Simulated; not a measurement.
Calculated 119Sn Mössbauer parameters for SnP₂O₇

Cell: a Materials Project structure (computed, not necessarily an observed phase), taken as it stands.

Space group P-1 (No. 2); a = 5.1280, b = 6.7549, c = 8.3667 Å, α = 68.99°, β = 88.53°, γ = 88.62°.

| site | Wyckoff | site symmetry | x | y | z |
| --- | --- | --- | --- | --- | --- |
| Sn | 2i | 1 | 0.2415 | 0.2096 | 0.7310 |
| P3 | 2i | 1 | 0.2458 | 0.1135 | 0.1663 |
| P4 | 2i | 1 | 0.2767 | 0.4532 | 0.3103 |
| O7 | 2i | 1 | 0.1773 | 0.2916 | 0.4768 |
| O8 | 2i | 1 | 0.0347 | 0.9420 | 0.7768 |
| O9 | 2i | 1 | 0.0950 | 0.6416 | 0.2365 |
| O10 | 2i | 1 | 0.2869 | 0.3420 | 0.1728 |
| O11 | 2i | 1 | 0.3018 | 0.1408 | 0.9830 |
| O12 | 2i | 1 | 0.4368 | 0.9617 | 0.2880 |
| O13 | 2i | 1 | 0.4460 | 0.4811 | 0.6787 |

One atom of each set is listed.

All values are calculated (DFT, r2SCAN, plane waves and PAW, scalar-relativistic, 500 eV cutoff, Γ-centred 5×4×3 k-points, Fermi–Dirac smearing 0.02 eV), not measured.

Isomer shifts (against SnO₂) follow from the electron density at the nucleus, δ = α(ρ − ρ₀), with α = 0.093 mm s⁻¹ a₀³ and ρ₀ = 183072.84 a₀⁻³ from a line fitted to 8 measured compounds at this level of theory (rms miss 0.14 mm/s). ΔE_Q = ½eQV_zz(1 + η²/3)^½ with Q = -0.132 b for the 23.9 keV state.

Task: Give the isomer shift and quadrupole splitting of each Sn site.

Result: 

| site | atoms | first shell | ρ − ρ₀ (a₀⁻³) | δ (mm/s) | ΔE_Q (mm/s) | η |
| --- | --- | --- | --- | --- | --- | --- |
| Sn | 2 | 6 O at 2.02–2.04 Å | -4.2 | -0.39 | 0.16 | 0.43 |

The shift of Sn is typical of Sn(IV) in an ionic setting.

The largest force is 0.3 eV/Å, so the atoms aren't at the calculated equilibrium and relaxing them would move these values. Without spin–orbit coupling (the program notes it for Sn) the gradients can shift by some per cent, and by up to a factor of two, as the program warns. With these PAW files V_zz is typically within 2 to 3 % of all-electron values, but misses above 10 % occur on Sn.

The run behind this (20 atoms in its input) took 2.5 min (wall time) on one thread of Arm Neoverse V1. Command: `dft run input.yaml --threads 1 --pin off --max-ram 2560MiB --backend cpu --events-out ev --progress --plain --runs-dir out`. The host was shared, and the program was a development build.
